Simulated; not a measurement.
An input and the part of its output that reports the observables at the nuclei.

The start is a refined structure from the COD.

```yaml
crystal:
  lattice:
    - [6.2846045592, 0.0, 0.0]
    - [0.0, 3.57177, 0.0]
    - [-0.0085690324, 0.0, 7.1139948392]
  atoms:
    - { symbol: V, position: [0.8103, 0.75, 0.0998] }
    - { symbol: V, position: [0.1897, 0.25, 0.9002] }
    - { symbol: V, position: [0.2557, 0.75, 0.2773] }
    - { symbol: V, position: [0.7443, 0.25, 0.7227] }
    - { symbol: O, position: [0.4374, 0.25, 0.8241] }
    - { symbol: O, position: [0.5626, 0.75, 0.1759] }
    - { symbol: O, position: [0.1464, 0.75, 0.9693] }
    - { symbol: O, position: [0.8536, 0.25, 0.0307] }
    - { symbol: O, position: [0.3248, 0.75, 0.4914] }
    - { symbol: O, position: [0.6752, 0.25, 0.5086] }
    - { symbol: O, position: [0.9576, 0.75, 0.3012] }
    - { symbol: O, position: [0.0424, 0.25, 0.6988] }
    - { symbol: O, position: [0.2627, 0.25, 0.1992] }
    - { symbol: O, position: [0.7373, 0.75, 0.8008] }
kpoints:
  mp_grid: { grid: [4, 6, 3] }
scf:
  occupations: { method: fermi_dirac, width: 0.02 }
hamiltonian:
  xc: pbe
  pseudopotentials: { kind: paw, frozen_core: stored }
output:
  forces: true
  stress: true
  populations: true
  efg: { quadrupole_moments_barn: { V: -0.052, O: -0.02558 } }
  write_density: true
  write_potential: true
  elf: true
  volumetric_format: npy
relax:
  f_tol: 0.02
  max_steps: 60
```

```sh
dft run input.yaml --threads 1 --pin off --max-ram 3072MiB --backend cpu --events-out ev --progress --plain --runs-dir out
```

The run relaxes the ions first, and the block belongs to the relaxed positions.

Of the output, the block on the nuclei alone is shown; the set-up, the SCF iterations, energies, forces and stress are cut. One atom of each set with nearly equal values is shown.

```
--- PAW observables at the nuclei: V_zz in 10²¹ V/m², potentials from the cell's mean, atoms counted from 1 ---
  atom   1  V  V_zz =    +3.191206   η = 0.6307   by run symmetry: allowed   C_q = -4.0125 MHz
            electrostatic potential = -2686.463626 V   contact ρ = none
  atom   3  V  V_zz =    +4.522254   η = 0.7222   by run symmetry: allowed   C_q = -5.6861 MHz
            electrostatic potential = -2686.694816 V   contact ρ = none
  atom   5  O  V_zz =    -2.201632   η = 0.7691   by run symmetry: allowed   C_q = +1.3618 MHz
            electrostatic potential = -621.282553 V   contact ρ = none
  atom   7  O  V_zz =    +5.353030   η = 0.2056   by run symmetry: allowed   C_q = -3.3110 MHz
            electrostatic potential = -621.549376 V   contact ρ = none
  atom   9  O  V_zz =    -3.353183   η = 0.2894   by run symmetry: allowed   C_q = +2.0740 MHz
            electrostatic potential = -621.596702 V   contact ρ = none
  atom  11  O  V_zz =    -3.006973   η = 0.3090   by run symmetry: allowed   C_q = +1.8599 MHz
            electrostatic potential = -621.583476 V   contact ρ = none
  atom  13  O  V_zz =    +3.196663   η = 0.7618   by run symmetry: allowed   C_q = -1.9772 MHz
            electrostatic potential = -621.490439 V   contact ρ = none
```

The relaxation (7 steps) took 2.1 min of wall time (2.1 min of CPU time) and 0.62 GiB at its peak, on 1 thread of Intel Xeon Platinum 8259CL CPU @ 2.50GHz (Skylake/Cascade Lake) (x86_64; 16 cores open to the job, memory cap 3.0 GiB, no GPU), a shared host with a load of 0.3 a core.
